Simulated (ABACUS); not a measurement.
Wanted: the native input for an ABACUS 3.10.1 run.

| Property | Result |
| --- | --- |
| Task | single point |
| Functional | PBE |
| Potentials or basis | PseudoDojo NC SR 0.4.1 PBE standard |
| Cutoff | 1184 eV |
| Density cutoff | 4735 eV |
| Basis | plane waves |
| k mesh | 8 × 8 × 7 |
| Occupations | fermi-dirac, width 0.05 eV |
| Spin | no spin polarisation |
| Radial cutoff of the potentials (pseudo_rcut) | 10 bohr |
| SCF threshold on the density | 1e-08 |
| Max SCF steps | 100 |
| Eigensolver | dav |
| Mixing | broyden |
| Mixing share | 0.7 |
| Symmetry key | 1 |
| Bands | 18 |

Crystal: YHSe.

```
Y Se H
1.0
     3.84093    0.00000    0.00000
    -1.92047    3.32634    0.00000
     0.00000    0.00000    3.91555
Y Se H
1 1 1
Direct
  0.00000 0.00000 0.00000
  0.66667 0.33333 0.50000
  0.33333 0.66667 0.00000
```

The cell comes from a database or a generator and needn't be the stable form of this composition.

One way to write it, as run:

INPUT

```
INPUT_PARAMETERS
suffix              YHSe
calculation         scf
basis_type          pw
pseudo_dir          ./
symmetry            1
dft_functional      pbe
ecutwfc             87
pseudo_rcut         10
nspin               1
nbands              18
ks_solver           dav
smearing_method     fd
smearing_sigma      0.00367493
scf_thr             1e-08
scf_nmax            100
mixing_type         broyden
mixing_beta         0.7
cal_force           1
cal_stress          1
kpar                4
```

STRU

```
ATOMIC_SPECIES
Y 88.9058 Y.upf
Se 78.9710 Se.upf
H 1.0080 H.upf

LATTICE_CONSTANT
1.8897261246

LATTICE_VECTORS
3.8409313358 0.0000000000 0.0000000000
-1.9204656679 3.3263441110 0.0000000000
0.0000000000 0.0000000000 3.9155495600

ATOMIC_POSITIONS
Direct

Y
0.0
1
0.0000000000 0.0000000000 0.0000000000 1 1 1

Se
0.0
1
0.6666666667 0.3333333333 0.5000000000 1 1 1

H
0.0
1
0.3333333333 0.6666666667 0.0000000000 1 1 1
```

KPT

```
K_POINTS
0
Gamma
8 8 7 0 0 0
```

Potentials or basis: PseudoDojo NC SR 0.4.1 PBE standard, plane waves.

Launch:

```bash
$ OMP_NUM_THREADS=1 mpirun -np 4 abacus > log
```

Results of the run:

* Pressure: 0.2 GPa
* Band gap on the k mesh: 1.60 eV, indirect (least direct gap 2.00 eV)

Caveat: an odd mesh through Γ misses points on the zone boundary, where band edges often lie.

Wall time 10 s on 4 MPI ranks on INTEL(R) XEON(R) PLATINUM 8581C CPU @ 2.30GHz (Emerald Rapids), on a shared host, peak memory 0.48 GiB a rank.
